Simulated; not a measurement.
Runs of the program on InAg3. It takes space group Cmmm (No. 65, orthorhombic). The conventional cell has a = 3.104 Å, b = 5.192 Å, c = 9.860 Å, α = 90.00°, β = 90.00°, γ = 90.00°. Around In (site symmetry mmm) lie 4 Ag at 2.97 Å and 6 In at 3.02 to 3.10 Å. Around Ag (site symmetry mm2) lie 8 Ag at 2.85 to 3.10 Å and 2 In at 2.97 Å. Around Ag (site symmetry mmm) lie 10 Ag at 2.85 to 3.10 Å. The cell comes from a database or a generator and needn't be the stable form of this composition.

```csv
task,level,cutoff (eV),basis error allowed,pressure (GPa),largest force (eV/Å)
band structure,r2SCAN,229,0.002 eV/atom,-2.9,0.10
band structure,LDA,229,0.002 eV/atom,(a),0.16
band structure,PBEsol,229,0.002 eV/atom,-5.7,0.10
single point,PBEsol,247,0.001 eV/atom,-5.7,0.10
```

Alike in all rows: potentials or basis all-electron LAPW, scalar-relativistic; no spin polarisation; cell as given; k mesh 10 × 10 × 3; smearing fermi-dirac 0.05 eV.

Q: Estimate the missing entries.

A: (a) -9.1.

Not every run made on this cell is shown here.

Timing: 4 timed runs behind this (inputs of 4 atoms) needed 29 to 61 s of wall time each, on 2 threads of AMD EPYC 7R43 (Zen 3) or Arm Neoverse V2. The hosts were shared with other jobs. The program was a development build.
